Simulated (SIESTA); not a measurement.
The system is MnIr.

```xyz
2
Lattice="2.7259 0.0000 0.0000 0.0000 2.7259 0.0000 0.0000 0.0000 3.6430" Properties=species:S:1:pos:R:3 pbc="T T T"
Ir    0.0000    0.0000    0.0000
Mn    1.3629    1.3629    1.8215
```

```yaml
Program: SIESTA 5.4.2
Task: single point
Functional: PBE
Potentials_or_basis: PseudoDojo 0.4 standard (PBE files)
Basis: DZP (energy shift 0.003 Ry; two zetas on semicore shells)
Grid_cutoff: 800 Ry
Energy_shift: 0.003 Ry
k_mesh: 10 × 10 × 7
Occupations: fermi-dirac, width 0.05 eV
Spin: collinear spin, ferromagnetic start
Starting_moments: "[0.6, 4.0] μB"
```

On this cell: pressure 2.9 GPa; largest force under 0.003 eV/Å; net moment 2.80 μB per cell; site moments Ir -0.29; Mn +3.09 μB; band gap on the k mesh none (metal or under the smearing width).

The same run follows on a disturbed copy (atoms moved at random, drawn with an rms of 0.05 Å):

```
CELL_PARAMETERS angstrom
2.72590 0.00000 0.00000
0.00000 2.72590 0.00000
0.00000 0.00000 3.64300
ATOMIC_POSITIONS crystal
Ir 0.98584 0.01354 0.99862
Mn 0.50035 0.51040 0.50239
```

Q: What does the disturbed cell give?

A: The energy (extrapolated to zero smearing) moves by +2.6 meV/atom; pressure 3.0 GPa; largest force 0.256 eV/Å; net moment 2.80 μB per cell; site moments Ir -0.29; Mn +3.09 μB; band gap on the k mesh none (metal or under the smearing width).

Forces in eV/Å, atoms in the order of the input:
```
Ir   0.214 -0.049  0.132
Mn  -0.210  0.045 -0.130
```

Stress tensor (GPa, compression positive):
```
 5.75 -0.03  0.11
-0.03  5.74 -0.01
 0.11 -0.01 -2.37
```

Caveats: short orbitals over semicore shells can move pressures by several GPa; the valence orbitals were made in a potential fitted to the semicore shell under them, which widens gaps by tenths of an eV or more; the basis of atomic orbitals isn't converged, which shifts pressures, moduli and gaps.

Run times: of two timed runs behind this (PBE single point; inputs of 2 atoms), the shorter needed 2.4 min of wall time and the longer 2.6 min, on one thread of Arm Neoverse V1. Launch command: `siesta MnIr.fdf > MnIr.out 2>&1`. The hosts were shared with other jobs.
